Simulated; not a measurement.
Input and command of a calculation (plane waves; scalar-relativistic PAW potentials unless the input names others):

```yaml
crystal:
  lattice:
    - [-3.8390485956, 0.0, 0.0]
    - [-1.9195242978, -3.3247136102, 0.0]
    - [0.0, 0.0, 11.723262221]
  atoms:
    - { symbol: Sn, position: [0.0, 0.0, 0.76919261] }
    - { symbol: Sn, position: [0.0, 0.0, 0.2563975367] }
    - { symbol: Se, position: [0.3333333333, 0.3333333333, 0.9051617601] }
    - { symbol: Se, position: [0.3333333333, 0.3333333333, 0.3923666867] }
    - { symbol: Se, position: [0.6666666667, 0.6666666667, 0.1204283866] }
    - { symbol: Se, position: [0.6666666667, 0.6666666667, 0.63322346] }
basis:
  ecutwfc: 420
kpoints:
  mp_grid: { grid: [10, 9, 4] }
hamiltonian:
  xc: pbe
  dispersion: d3bj
scf:
  occupations: { method: gaussian, width: 0.03 }
  max_iter: 100
output:
  forces: true
  eigenvalues: true
  stress: true
```

```bash
dft run input.yaml --threads 2 --pin off --max-ram 5120MiB --backend cpu --events-out ev --progress --plain --runs-dir out
```

Abridged log:
```
Warning: crystal.symmetry: narrowed to the stabiliser of the k-point mesh — unitary ops 12 → 2; excluded 10 operations that carry a point of the 10×9×4 mesh (shift [0, 0, 0]) off the mesh (the run samples exactly the mesh kpoints.mp_grid names, as under crystal.symmetry.detect: false, and its converged state has the mesh's symmetry, not the crystal's; ε∞, the Born charges and the force constants of a linear response (`dielectric:` by the response, `phonons.method: dfpt`) are averaged over those of the crystal's operations that the state keeps within a tolerance, where `mesh_tensors`, `unaverag ...
Basis set: ecut = 420 eV, 2919 PW (Γ), exchange–correlation on 54×54×160 points (8 copies of the dense FFT grid, shifted against one another)
Bands: 56, of which v1, the nominal top of the filled ones, is band 46 counted from 1 (45 counted from 0)
Symmetry: 2 space group operations
k-points: 182 of 360
SCF iter   1: F=—  HF=-33928.826509 eV  |F-HF|=—  |Δ(HF+E_count)|=         —  Δρ=2.02e-3  dr2=7.55e-3  ethr=1.77e-3  ⟨swp⟩=6.4  Hψ=38918  notcnv=0  defer=52
SCF iter   2: F=—  HF=-33928.823622 eV  |F-HF|=—  |Δ(HF+E_count)|=   2.89e-3  Δρ=9.19e-4  dr2=1.09e-3  ethr=8.20e-6  ⟨swp⟩=2.1  Hψ=20812  notcnv=0  defer=606
SCF iter   3: F=—  HF=-33928.823695 eV  |F-HF|=—  |Δ(HF+E_count)|=   7.33e-5  Δρ=3.62e-4  dr2=1.57e-4  ethr=1.19e-6  ⟨swp⟩=2.0  Hψ=17935  notcnv=0  defer=424
automatic band count: iteration 3 solves 55 bands in place of 56: the levels show a gap, and the empty bands left out lie too high to hold charge; the band table lists the bands solved (type scf.n_extra_bands for more)
SCF iter   4: F=—  HF=-33928.823738 eV  |F-HF|=—  |Δ(HF+E_count)|=   4.33e-5  Δρ=1.28e-4  dr2=4.65e-5  ethr=1.70e-7  ⟨swp⟩=2.8  Hψ=15777  notcnv=0  defer=424
SCF iter   5: F=—  HF=-33928.823789 eV  |F-HF|=—  |Δ(HF+E_count)|=   5.07e-5  Δρ=7.80e-5  dr2=6.58e-5  ethr=5.06e-8  ⟨swp⟩=2.0  Hψ=11162  notcnv=0  defer=424
SCF iter   6: F=—  HF=-33928.823785 eV  |F-HF|=—  |Δ(HF+E_count)|=   4.15e-6  Δρ=2.14e-5  dr2=1.01e-6  ethr=5.06e-8  ⟨swp⟩=2.0  Hψ=10535  notcnv=0  defer=424
SCF iter   7: F=-33928.823786 eV  HF=-33928.823786 eV  |F-HF|=8.46e-8  |Δ(HF+E_count)|=   9.82e-7  Δρ=5.94e-6  dr2=6.59e-8  ethr=1.09e-10  ⟨swp⟩=7.0  Hψ=46052  notcnv=0
SCF 1 converged in 7 iterations: F = -33928.823786 eV  dr2 = 6.59e-8
SCF converged after 7 iterations
Free energy (F): -33928.823786 eV
Harris-Foulkes:  -33928.823786 eV  (|F-HF|=8.46e-8)
Internal energy: -33928.823786 eV  (E = F + TS)
E sigma→0 (E₀):  -33928.823786 eV
Fermi energy:    9.036036 eV
  E_disp       = -2.245774  (pairwise vdW)
--- Forces (eV/Å), atoms counted from 1 ---
  atom   1  Sn     0.00007916     0.00001929    -0.05783208
  atom   2  Sn    -0.00007916    -0.00001929     0.05783208
  atom   3  Se    -0.00028513    -0.00001376    -0.10446809
  atom   4  Se    -0.00019073     0.00007644    -0.01667800
  atom   5  Se     0.00028513     0.00001376     0.10446809
  atom   6  Se     0.00019073    -0.00007644     0.01667800
--- Stress (GPa, compression-positive) ---
        0.540201       0.006095      -0.003989
        0.006095       0.542960       0.000796
       -0.003989       0.000796       0.651310
  P = ⅓ Tr σ = 0.5782 GPa (5.782 kbar)
```

One setting here is unusual or wrong in general: a mesh that breaks the symmetry (kpoints.mp_grid.grid: [10, 10, 3] → [10, 9, 4]). For this cell it did little harm to the result: the run converged in 7 SCF iterations (reference: 7) with an energy at zero smearing 0.09 meV/atom below the reference's, pressure 0.58 GPa, largest force 0.104 eV/Å, gap on the mesh 0.25 eV. The program drops the symmetry operations that the mesh breaks, which leaves more k-points to solve, 182 here. A reference run from the same start on usual settings converged with pressure 0.58 GPa, largest force 0.105 eV/Å, gap on the mesh 0.22 eV.

The run took 46 s on 2 threads of Intel(R) Xeon(R) Platinum 8259CL CPU @ 2.50GHz (Skylake/Cascade Lake), on a shared host, peak memory 1.2 GiB.